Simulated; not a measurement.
The system is YMnO3.

```xyz
10
Lattice="3.6301 0.0000 0.0000 -1.8151 3.1438 0.0000 0.0000 0.0000 11.3535" Properties=species:S:1:pos:R:3 pbc="T T T"
Y     0.0000    0.0000    5.6768
Y     0.0000    0.0000    0.0000
Mn    1.8151    1.0479    8.5151
Mn    0.0000    2.0958    2.8384
O     1.8151    1.0479   10.3650
O     0.0000    2.0958    4.6882
O     1.8151    1.0479    6.6653
O     0.0000    2.0958    0.9885
O     0.0000    0.0000    8.5151
O     0.0000    0.0000    2.8384
```

Measurements of this composition are mostly on another form, of space group No. 185.

- Program: an electronic-structure code
- Task: relaxation of cell and atoms
- Functional: BLYP
- Potentials or basis: built-in PAW
- Cutoff: 420 eV (not typed: the program's choice for these potentials)
- k mesh: 8 × 8 × 3
- Occupations: fermi-dirac, width 0.05 eV
- Spin: collinear spin, ferromagnetic start
- Starting moments: [0.0, 0.0, 4.0, 4.0, 0.0, 0.0, 0.0, 0.0, 0.0, 0.0] μB

At the start: volume 12.96 Å³/atom.

Q: Where does the relaxation end?

A: It ends after 9 steps and the volume is 13.09 Å³/atom (+1.0 %); space group P6_3/mmc (No. 194, to 0.05 Å); moment 8.00 μB per cell.

The path:
```
step  energy change (eV)  largest force (eV/Å)  volume (Å³)
   1              0.0000                0.8234       129.57
   2             -0.0402                0.1389       129.71
   3             -0.0480                0.0730       130.74
   4             -0.0499                0.0228       131.00
   5             -0.0511                0.0021       130.80
   6             -0.0509                0.0002       130.85
   7             -0.0566                0.0004       130.85
   8             -0.0564                0.0001       130.91
   9             -0.0566                0.0001       130.91
```

Final structure:
```cif
data_structure
_symmetry_space_group_name_H-M 'P 1'
_symmetry_Int_Tables_number 1
_cell_length_a 3.6371
_cell_length_b 3.6371
_cell_length_c 11.4269
_cell_angle_alpha 90.000
_cell_angle_beta 90.000
_cell_angle_gamma 120.000
_cell_volume 130.91
loop_
_atom_site_label
_atom_site_type_symbol
_atom_site_fract_x
_atom_site_fract_y
_atom_site_fract_z
_atom_site_occupancy
Y1 Y 0.00000 0.00000 0.50000 1
Y2 Y 0.00000 0.00000 0.00000 1
Mn1 Mn 0.66667 0.33333 0.75000 1
Mn2 Mn 0.33333 0.66667 0.25000 1
O1 O 0.66667 0.33333 0.91525 1
O2 O 0.33333 0.66667 0.41525 1
O3 O 0.66667 0.33333 0.58475 1
O4 O 0.33333 0.66667 0.08475 1
O5 O 0.00000 0.00000 0.75000 1
O6 O 0.00000 0.00000 0.25000 1
```

Caveat: the plane-wave basis is chosen anew once the cell has moved, so the energies of steps on either side of that aren't comparable; the pressure holds a Pulay correction of +0.7 GPa for the finite cutoff; only a ferromagnetic start was run, and an antiferromagnetic order may lie lower in energy; the PAW data sets come from PBE, with cores solved anew for the run's functional, which leaves a small shift of forces and pressure.

Cost: the BLYP cell relaxation behind this (10 atoms in its input) took 64 s of wall time on 4 threads of Intel Xeon Platinum 8259CL (Skylake/Cascade Lake), with a peak memory of 0.78 GiB. Command: `dft run input.yaml --threads 4 --pin off --max-ram 11264MiB --backend cpu --events-out ev --progress --plain --runs-dir out`. The host was shared with other jobs. The program was a development build.
